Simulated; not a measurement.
**VO2: magnetic states**

Aim: for VO2, compare magnetic states.

The COD entry's cell or inner coordinates are ideal or old and differ from later refinements, so a difference from it is no clean test against experiment.

Computed with an electronic-structure code (DFT PBE+U, scalar-relativistic, plane waves, PAW, unless a step's input says otherwise).

## 1. Starting point

It takes space group P2_1/c (No. 14, monoclinic). The conventional cell has a = 5.356 Å, b = 4.525 Å, c = 5.382 Å, α = 90.00°, β = 115.22°, γ = 90.00°. V (site symmetry 1) has 6 O at 1.76 to 2.09 Å as nearest neighbours. O (site symmetry 1) is surrounded by 3 V at 1.85 to 2.02 Å. Around O (site symmetry 1) lie 3 V at 1.76 to 2.09 Å.

Structure file:

```cif
data_structure
_symmetry_space_group_name_H-M 'P2_1/c'
_symmetry_Int_Tables_number 14
_cell_length_a 5.3560
_cell_length_b 4.5254
_cell_length_c 5.3824
_cell_angle_alpha 90.000
_cell_angle_beta 115.221
_cell_angle_gamma 90.000
_cell_volume 118.02
loop_
_atom_site_label
_atom_site_type_symbol
_atom_site_symmetry_multiplicity
_atom_site_Wyckoff_symbol
_atom_site_fract_x
_atom_site_fract_y
_atom_site_fract_z
_atom_site_occupancy
V1 V 4 e 0.23890 0.02019 0.21244 1
O1 O 4 e 0.10430 0.78780 0.89880 1
O2 O 4 e 0.40580 0.29300 0.10400 1
```

The structure rests on an entry of the Crystallography Open Database; cell or positions may have been set otherwise for this series.

## 2. Single point: VO2, no spin

Contents of input.yaml:

```yaml
crystal:
  lattice:
    - [5.3560223591, 0.0, 0.0]
    - [0.0, 4.525392, 0.0]
    - [-2.2934670346, 0.0, 4.8692806705]
  atoms:
    - { symbol: V, position: [0.2389, 0.02019, 0.21244] }
    - { symbol: V, position: [0.7611, 0.52019, 0.28756] }
    - { symbol: V, position: [0.7611, 0.97981, 0.78756] }
    - { symbol: V, position: [0.2389, 0.47981, 0.71244] }
    - { symbol: O, position: [0.1043, 0.7878, 0.8988] }
    - { symbol: O, position: [0.8957, 0.2878, 0.6012] }
    - { symbol: O, position: [0.8957, 0.2122, 0.1012] }
    - { symbol: O, position: [0.1043, 0.7122, 0.3988] }
    - { symbol: O, position: [0.4058, 0.293, 0.104] }
    - { symbol: O, position: [0.5942, 0.793, 0.396] }
    - { symbol: O, position: [0.5942, 0.707, 0.896] }
    - { symbol: O, position: [0.4058, 0.207, 0.604] }
scf:
  occupations: { method: gaussian, width: 0.02 }
output:
  write_density: true
  write_potential: true
  elf: true
  volumetric_format: npy
hamiltonian:
  hubbard: { sites: [{ species: V, l: d, u_eff: 2.0 }] }
  xc: pbe
kpoints:
  mp_grid: { grid: [6, 6, 6] }
```

On the command line:

```bash
dft run input.yaml --threads 2 --pin off --max-ram 6144MiB --backend cpu --events-out ev --progress --plain --runs-dir out
```

Standard output:

```text
Warning: RAYON_NUM_THREADS=2 ignored (pool sized by the plan → 2); use --threads N
V: projections on atomic orbitals take those of the free atom [Ne] 3s2 3p6 3d3 4s2, of charge +0.00 (hamiltonian.pseudopotentials.projection_atoms); the dataset's partial waves leave at most 5.8e-7 of an orbital's norm unspanned inside its sphere
O: projections on atomic orbitals take those of the free atom [He] 2s2 2p4, of charge +0.00 (hamiltonian.pseudopotentials.projection_atoms); the dataset's partial waves leave at most 1.9e-8 of an orbital's norm unspanned inside its sphere
Engine: dft, x86_64-unknown-linux-gnu
Pseudopotentials: kind: paw
Pseudopotential: V, paw, valence charge 13, recommended cutoff 420 eV (normal), V.paw
Pseudopotential: O, paw, valence charge 6, recommended cutoff 420 eV (normal), O.paw
Functional definition: PBE
  parameter kappa = 0.804
  parameter beta = 0.06672455060314922
  exchange = pbe_x(kappa = kappa, mu = beta*pi^2/3)
  correlation = pbe_c(beta = beta)
Crystal: 12 atoms, lattice volume = 118.022 Å³
Basis set: ecut = 420 eV, 2313 PW (Γ)
Bands: 62, of which v1, the nominal top of the filled ones, is band 50 counted from 1 (49 counted from 0)
Symmetry: 4 space group operations
Space group: P21/c (ITA 14), of the structure as read, at distance tolerance 4.9e-5 Å
k-points: 80 of 216
Non-local potential: V, projectors of the file, l = 0: 3, l = 1: 2, l = 2: 3, l = 3: 1
Non-local potential: O, projectors of the file, l = 0: 2, l = 1: 2, l = 2: 1
PAW form: soft (Blöchl's): semilocal exchange-correlation on the pseudo side does not see the compensation charge
PAW one-centre angular grid: V, 590 points (default); XC on 64 Gauss nodes
PAW one-centre angular grid: O, 110 points (default); XC on 64 Gauss nodes
Initial density: superposition of atomic densities (chi_scale 0.1, normalization cell, long waves of neutral atoms under a Hubbard term (reshape's long-wave potential 0.02 eV rms, cloud 2.19 Å wide))
Initial wavefunctions: pseudopotential atomic-orbital guess
Functional: x = pbe(κ = 0.804, μ = 0.2195149727645171), c = pbe(β = 0.06672455060314922)
SCF iter   1: F=—  HF=-16189.055855 eV  |F-HF|=—  |Δ(HF+E_count)|=         —  Δρ=6.65e-2  dr2=4.61e0  ethr=3.10e-3  ⟨swp⟩=5.7  Hψ=15999  notcnv=0
preconditioner: auto → Resta (q_TF=auto, 2.654 Å⁻¹)  ε∞=10.9  [insulator: Δε(μ)=0.087 eV  Ē_g=8.962 eV  σ=0.020 eV  W_gap=1.00  n_scr=34 (ndim 8)  ℏωp=28.2 eV  f_vac=0.000  D(μ)=0.01/eV (n_scr^D=0)  ε∞_Penn≈10.9]
SCF iter   2: F=—  HF=-16188.658264 eV  |F-HF|=—  |Δ(HF+E_count)|=   3.98e-1  Δρ=4.05e-2  dr2=1.57e0  ethr=3.10e-3  ⟨swp⟩=2.0  Hψ=6448  notcnv=0  defer=432
SCF iter   3: F=—  HF=-16188.988297 eV  |F-HF|=—  |Δ(HF+E_count)|=   3.30e-1  Δρ=4.98e-2  dr2=2.90e0  ethr=1.57e-3  ⟨swp⟩=2.8  Hψ=7915  notcnv=0  defer=432
SCF iter   4: F=—  HF=-16188.602261 eV  |F-HF|=—  |Δ(HF+E_count)|=   3.86e-1  Δρ=9.60e-3  dr2=8.92e-2  ethr=1.57e-3  ⟨swp⟩=3.0  Hψ=9647  notcnv=0  defer=454
SCF iter   5: F=—  HF=-16188.619309 eV  |F-HF|=—  |Δ(HF+E_count)|=   1.70e-2  Δρ=4.26e-3  dr2=2.03e-2  ethr=8.92e-5  ⟨swp⟩=2.0  Hψ=7077  notcnv=0  defer=454
SCF iter   6: F=—  HF=-16188.621166 eV  |F-HF|=—  |Δ(HF+E_count)|=   1.86e-3  Δρ=1.66e-3  dr2=3.17e-3  ethr=2.03e-5  ⟨swp⟩=2.0  Hψ=7251  notcnv=0  defer=454
SCF iter   7: F=—  HF=-16188.622709 eV  |F-HF|=—  |Δ(HF+E_count)|=   1.54e-3  Δρ=7.75e-4  dr2=8.55e-4  ethr=3.17e-6  ⟨swp⟩=2.0  Hψ=6301  notcnv=0  defer=454
SCF iter   8: F=—  HF=-16188.622946 eV  |F-HF|=—  |Δ(HF+E_count)|=   2.37e-4  Δρ=1.31e-4  dr2=1.76e-5  ethr=8.55e-7  ⟨swp⟩=2.0  Hψ=6581  notcnv=0  defer=454
SCF iter   9: F=—  HF=-16188.622964 eV  |F-HF|=—  |Δ(HF+E_count)|=   1.81e-5  Δρ=7.58e-5  dr2=6.50e-6  ethr=1.76e-8  ⟨swp⟩=2.0  Hψ=7270  notcnv=0  defer=454
SCF iter  10: F=—  HF=-16188.622964 eV  |F-HF|=—  |Δ(HF+E_count)|=   5.01e-8  Δρ=1.12e-5  dr2=1.09e-7  ethr=6.50e-9  ⟨swp⟩=2.0  Hψ=6584  notcnv=0  defer=454
SCF iter  11: F=-16188.622964 eV  HF=-16188.622964 eV  |F-HF|=2.35e-8  |Δ(HF+E_count)|=   3.62e-8  Δρ=5.62e-6  dr2=3.36e-8  ethr=1.00e-10  ⟨swp⟩=7.9  Hψ=13689  notcnv=0
SCF 1 converged in 11 iterations: F = -16188.622964 eV  dr2 = 3.36e-8
SCF converged after 11 iterations
Free energy (F): -16188.622964 eV
Harris-Foulkes:  -16188.622964 eV  (|F-HF|=2.35e-8)
Internal energy: -16188.622964 eV  (E = F + TS)
E sigma→0 (E₀):  -16188.622964 eV
Fermi energy:    11.183792 eV
--- Per-component energies (eV) ---
  E_band       = -888.720331
  E_kinetic    = 2744.210129
  E_local      = -7130.891018  (includes V_loc(G=0)·N_el)
  E_nonlocal   = 181.707309
  E_hartree    = 2890.555609
  E_xc         = -1111.852406
  E_vxc        = -1414.466165  (∫ρ·V_xc dr)
  E_hubbard    = 8.203727  (on-site DFT+U / exact-exchange correction)
  E_vhub       = 3.350708  (the Hubbard potential's part of the band-sum identity)
  E_paw        = -5701.992461  (= ΣΔE_a)
  E_vpaw       = -1053.757182  (= ΣTr[D̂ρ^β])
  E_aug_tail   = 0.020712  (compensation charges beyond the density's cutoff)
  E_ewald      = -8068.584564
  E_smearing   = -0.000000  (= −TS)
  E_closure    = -0.000000  (closes the sum)
  Σ components = -16188.622964   (vs F -16188.622964, Δ=0.00e0)
--- Band table (eV; the first three rows and the last of 80) ---
  k-point 0: bands = ["-54.7015", "-54.6916", "-54.6490", "-54.6488", "-28.9455", "-28.9429", "-28.9301", "-28.9135", "-28.6554", "-28.6384", "-28.2678", "-28.2453", "-28.2128", "-28.2122", "-28.1298", "-28.1294", "-8.9445", "-7.6393", "-7.6184", "-7.4034", "-7.1084", "-7.1017", "-7.0445", "-7.0272", "3.4825", "4.1426", "4.2342", "4.2779", "4.3738", "4.9917", "5.0390", "5.8505", "5.8603", "6.0875", "6.2659", "6.7550", "6.8184", "6.8676", "6.9906", "7.2923", "7.4936", "7.5086", "8.1109", "8.3881", "8.5453", "8.6608", "8.8834", "9.7165", "10.4722", "10.5468", "11.4248", "11.5008", "11.7601", "11.7885", "12.0686", "12.2675", "12.4544", "12.9243", "13.0662", "13.2418", "13.6771", "13.9414"]
  k-point 1: bands = ["-54.7000", "-54.6912", "-54.6499", "-54.6499", "-28.9444", "-28.9419", "-28.9291", "-28.9147", "-28.6422", "-28.6281", "-28.2790", "-28.2590", "-28.2115", "-28.2108", "-28.1322", "-28.1318", "-8.8547", "-7.6931", "-7.5888", "-7.3819", "-7.1838", "-7.1211", "-7.0565", "-7.0407", "3.6149", "4.2147", "4.4114", "4.4672", "4.5001", "4.9020", "4.9892", "5.7467", "5.8039", "5.9964", "6.2732", "6.5295", "6.7992", "7.0247", "7.0317", "7.1285", "7.4290", "7.6422", "7.9223", "8.3192", "8.4283", "8.5856", "8.7268", "9.6112", "10.6378", "10.6501", "11.4138", "11.5000", "11.8677", "11.8826", "12.0390", "12.3754", "12.4530", "12.8895", "13.0514", "13.3719", "13.6387", "13.9709"]
  k-point 2: bands = ["-54.6963", "-54.6910", "-54.6521", "-54.6519", "-28.9418", "-28.9398", "-28.9267", "-28.9182", "-28.6122", "-28.6049", "-28.3035", "-28.2914", "-28.2076", "-28.2071", "-28.1373", "-28.1370", "-8.6042", "-7.9037", "-7.5083", "-7.3260", "-7.2978", "-7.1745", "-7.0864", "-7.0852", "3.9703", "4.3937", "4.7034", "4.7464", "4.7992", "4.9730", "5.0721", "5.4706", "5.5342", "5.9674", "6.0649", "6.3990", "6.4949", "7.0043", "7.0326", "7.1980", "7.2241", "7.2962", "7.8588", "8.1632", "8.2431", "8.4320", "8.7634", "9.3481", "10.8523", "10.9346", "11.4182", "11.4790", "11.9734", "12.0520", "12.1662", "12.3555", "12.5296", "12.8191", "13.0646", "13.3990", "13.8052", "14.1254"]
  k-point 79: bands = ["-54.6962", "-54.6962", "-54.6489", "-54.6489", "-28.9464", "-28.9464", "-28.9219", "-28.9219", "-28.6467", "-28.6467", "-28.2563", "-28.2563", "-28.2132", "-28.2132", "-28.1294", "-28.1294", "-8.0920", "-8.0920", "-7.6515", "-7.6515", "-7.1866", "-7.1866", "-7.0856", "-7.0856", "3.8047", "3.8047", "4.2928", "4.2928", "4.9105", "4.9105", "5.8272", "5.8272", "6.0349", "6.0349", "6.7328", "6.7328", "6.9201", "6.9201", "7.2541", "7.2541", "7.3334", "7.3334", "8.0181", "8.0181", "8.1778", "8.1778", "8.4531", "8.4531", "10.4717", "10.4717", "11.3297", "11.3297", "11.8966", "11.8966", "12.3686", "12.3686", "12.9096", "12.9096", "13.1671", "13.1671", "13.9159", "13.9159"]
Occupation matrices written to <dir>
```

It took 15 s on 2 threads of Intel Xeon 6975P-C (Granite Rapids), shared host; peak memory 0.98 GiB.

Density in a lattice plane of the grid's cell (edges 5.36 and 5.38 Å, at 0.207 of the third edge), which holds O.

Ten even steps from ' ' (0.07 e/Å³) to '@' (7.18 e/Å³):
```
                                      ......    
                                                
                                                
                                                
                    ......                      
..              ..::====--..            ....::::
::            ..--**%%##==::          ..::==++==
..            ::**@@@@##--..          ::==****==
            ..--**%%##==..            ::==++==::
            ..::--==::..              ..::::..  
              ......                            
                                                
                                                
                                                
..                                          ....
::..        ........::::..              ..::====
==..          ..::==++==::..          ..==##%%##
--..          ..--++**==::          ..--**@@@@**
..            ..--====::..          ..--**%%**--
              ....::..              ..::----::..
```
Columns run along the first of these edges and rows up along the second, over one cell in 24 and 20 even steps from the bottom left corner. Atoms in the plane (fractional): O at (0.90, 0.10), O at (0.41, 0.60).

ELF in the same plane.

Values, 12 rows by 12 columns:
```
0.11 0.05 0.11 0.38 0.51 0.29 0.06 0.04 0.16 0.45 0.53 0.36
0.16 0.10 0.06 0.07 0.07 0.17 0.28 0.16 0.10 0.13 0.08 0.10
0.66 0.39 0.10 0.09 0.47 0.75 0.76 0.50 0.08 0.07 0.26 0.64
0.81 0.52 0.09 0.43 0.83 0.65 0.79 0.65 0.06 0.29 0.81 0.81
0.81 0.32 0.16 0.73 0.70 0.42 0.80 0.41 0.09 0.68 0.80 0.75
0.53 0.08 0.25 0.74 0.81 0.81 0.60 0.09 0.14 0.67 0.80 0.79
0.07 0.04 0.14 0.41 0.53 0.36 0.09 0.03 0.09 0.41 0.54 0.31
0.23 0.16 0.10 0.09 0.06 0.08 0.17 0.10 0.05 0.08 0.07 0.11
0.75 0.43 0.21 0.22 0.17 0.57 0.68 0.44 0.07 0.09 0.48 0.75
0.81 0.45 0.13 0.20 0.62 0.78 0.80 0.56 0.06 0.49 0.81 0.65
0.81 0.28 0.08 0.45 0.79 0.75 0.80 0.30 0.11 0.76 0.64 0.46
0.60 0.10 0.16 0.64 0.81 0.80 0.52 0.05 0.24 0.76 0.81 0.81
```
Columns run along the first of these edges and rows up along the second, over one cell in 12 and 12 even steps from the bottom left corner. Atoms in the plane (fractional): O at (0.90, 0.10), O at (0.41, 0.60).

Both are smooth fields of the valence electrons: close to the nuclei they are not physical.

Maxima of ELF outside the ion cores: 0.85 in the shell around O, 0.6 Å from O; 0.84 on the O–V line, 0.7 Å from O; 0.84 beside O, off the lines to its neighbours, 0.6 Å from O.

## 3. Single point: moments ++−−

Contents of input.yaml:

```yaml
crystal:
  lattice:
    - [5.3560223591, 0.0, 0.0]
    - [0.0, 4.525392, 0.0]
    - [-2.2934670346, 0.0, 4.8692806705]
  atoms:
    - { symbol: V, position: [0.2389, 0.02019, 0.21244], spin: 1.0 }
    - { symbol: V, position: [0.7611, 0.52019, 0.28756], spin: 1.0 }
    - { symbol: V, position: [0.7611, 0.97981, 0.78756], spin: -1.0 }
    - { symbol: V, position: [0.2389, 0.47981, 0.71244], spin: -1.0 }
    - { symbol: O, position: [0.1043, 0.7878, 0.8988] }
    - { symbol: O, position: [0.8957, 0.2878, 0.6012] }
    - { symbol: O, position: [0.8957, 0.2122, 0.1012] }
    - { symbol: O, position: [0.1043, 0.7122, 0.3988] }
    - { symbol: O, position: [0.4058, 0.293, 0.104] }
    - { symbol: O, position: [0.5942, 0.793, 0.396] }
    - { symbol: O, position: [0.5942, 0.707, 0.896] }
    - { symbol: O, position: [0.4058, 0.207, 0.604] }
magnetization:
  spin_polarized: true
scf:
  occupations: { method: gaussian, width: 0.02 }
output:
  populations: true
hamiltonian:
  hubbard: { sites: [{ species: V, l: d, u_eff: 2.0 }] }
  xc: pbe
kpoints:
  mp_grid: { grid: [6, 6, 6] }
```

On the command line:

```bash
dft run input.yaml --threads 2 --pin off --max-ram 6144MiB --backend cpu --events-out ev --progress --plain --runs-dir out
```

Standard output, cut to the lines that bear on the results:

```text
Warning: RAYON_NUM_THREADS=2 ignored (pool sized by the plan → 2); use --threads N
V: projections on atomic orbitals take those of the free atom [Ne] 3s2 3p6 3d3 4s2, of charge +0.00 (hamiltonian.pseudopotentials.projection_atoms); the dataset's partial waves leave at most 5.8e-7 of an orbital's norm unspanned inside its sphere
O: projections on atomic orbitals take those of the free atom [He] 2s2 2p4, of charge +0.00 (hamiltonian.pseudopotentials.projection_atoms); the dataset's partial waves leave at most 1.9e-8 of an orbital's norm unspanned inside its sphere
[...]
[... 4 set-up lines as earlier in the session ...]
[...]
Crystal: 12 atoms, lattice volume = 118.022 Å³
Basis set: ecut = 420 eV, 2313 PW (Γ)
[...]
SCF converged after 19 iterations
Magnetization: 0.0000 μB (50.0000 up, 50.0000 down)
Absolute magnetization: 3.9265 μB (∫|ρ↑−ρ↓|, with the PAW one-centre terms)
Spin contamination: 1.6444 ħ² per cell (⟨S²⟩ above its minimum at these occupations)
[...]
Free energy (F): -16189.582861 eV
[...]
E sigma→0 (E₀):  -16189.582861 eV
Fermi energy:    10.857690 eV
[...]
--- Band table (eV; the first three rows and the last of 160) ---
[...]
Occupation matrices written to <dir>
--- Löwdin populations: 12 sites ---
  site symbol       q [e]    m [muB]
     0      V     11.6005     0.8975
     1      V     11.6005     0.8975
     2      V     11.6005    -0.8975
     3      V     11.6005    -0.8975
     4      O      6.6634     0.0106
     5      O      6.6634     0.0106
     6      O      6.6634    -0.0106
     7      O      6.6634    -0.0106
     8      O      6.6505    -0.0530
     9      O      6.6505    -0.0530
    10      O      6.6505     0.0530
    11      O      6.6505     0.0530
  spilling = 0.003425 (of n_electrons = 100.000000)
```

Run time: 3.3 min. Hardware: 2 threads of Intel Xeon 6975P-C (Granite Rapids), shared host; peak memory 4.6 GiB.

Site by site:

```
atom  moment in the atom's sphere (μB)  Löwdin electrons
  V1                              0.65             11.60
  V2                              0.65             11.60
  V3                             -0.65             11.60
  V4                             -0.65             11.60
  O5                              0.01              6.66
  O6                              0.01              6.66
  O7                             -0.01              6.66
  O8                             -0.01              6.66
  O9                             -0.04              6.65
 O10                             -0.04              6.65
 O11                              0.04              6.65
 O12                              0.04              6.65
```

The Löwdin counts miss 0.34 of the 100 electrons, which the atomic orbitals do not span, so they are no charges.

## 4. Single point: moments ++++

input.yaml, as its differences from that of step 3:

```diff
@@ -8,4 +8,4 @@
     - { symbol: V, position: [0.7611, 0.52019, 0.28756], spin: 1.0 }
-    - { symbol: V, position: [0.7611, 0.97981, 0.78756], spin: -1.0 }
-    - { symbol: V, position: [0.2389, 0.47981, 0.71244], spin: -1.0 }
+    - { symbol: V, position: [0.7611, 0.97981, 0.78756], spin: 1.0 }
+    - { symbol: V, position: [0.2389, 0.47981, 0.71244], spin: 1.0 }
     - { symbol: O, position: [0.1043, 0.7878, 0.8988] }
```

On the command line:

```bash
dft run input.yaml --threads 2 --pin off --max-ram 6144MiB --backend cpu --events-out ev --progress --plain --runs-dir out
```

Standard output, cut to the lines that bear on the results:

```text
[...]
an SCF along what the orbitals of the run's state read of its open shells (or to have them read: on a GPU, or by another smearing), with 2 of the crystal's symmetry operations given up (112 k-points in place of 80), reached no lower state that the run goes on to. This is no proof of a minimum
SCF converged after 19 iterations
Magnetization: 4.0000 μB (52.0000 up, 48.0000 down)
Absolute magnetization: 5.5938 μB (∫|ρ↑−ρ↓|, with the PAW one-centre terms)
Spin contamination: 0.1818 ħ² per cell (⟨S²⟩ above its minimum at these occupations)
[...]
Free energy (F): -16189.227205 eV
[...]
E sigma→0 (E₀):  -16189.226913 eV
Entropy (-TS):   -0.000583 eV (-0.049 meV/atom)
Fermi energy:    11.093208 eV
[...]
--- Band table (eV; the first three rows and the last of 160) ---
[...]
Occupation matrices written to <dir>
--- Löwdin populations: 12 sites ---
  site symbol       q [e]    m [muB]
     0      V     11.6253     1.2136
     1      V     11.6253     1.2136
     2      V     11.6253     1.2136
     3      V     11.6253     1.2136
     4      O      6.6443    -0.1093
     5      O      6.6443    -0.1093
     6      O      6.6443    -0.1093
     7      O      6.6443    -0.1093
     8      O      6.6456    -0.1149
     9      O      6.6456    -0.1149
    10      O      6.6456    -0.1149
    11      O      6.6456    -0.1149
  spilling = 0.003390 (of n_electrons = 100.000000)
```

Run time: 12 min. Hardware: 2 threads of Intel Xeon 6975P-C (Granite Rapids), shared host; peak memory 4.8 GiB.

Per atom:

```
atom  moment in the atom's sphere (μB)  Löwdin electrons
  V1                              0.83             11.63
  V2                              0.83             11.63
  V3                              0.83             11.63
  V4                              0.83             11.63
  O5                             -0.09              6.64
  O6                             -0.09              6.64
  O7                             -0.09              6.64
  O8                             -0.09              6.64
  O9                             -0.09              6.65
 O10                             -0.09              6.65
 O11                             -0.09              6.65
 O12                             -0.09              6.65
```

The Löwdin counts miss 0.34 of the 100 electrons, which the atomic orbitals do not span, so they are no charges.

[end of part 1 of 2]
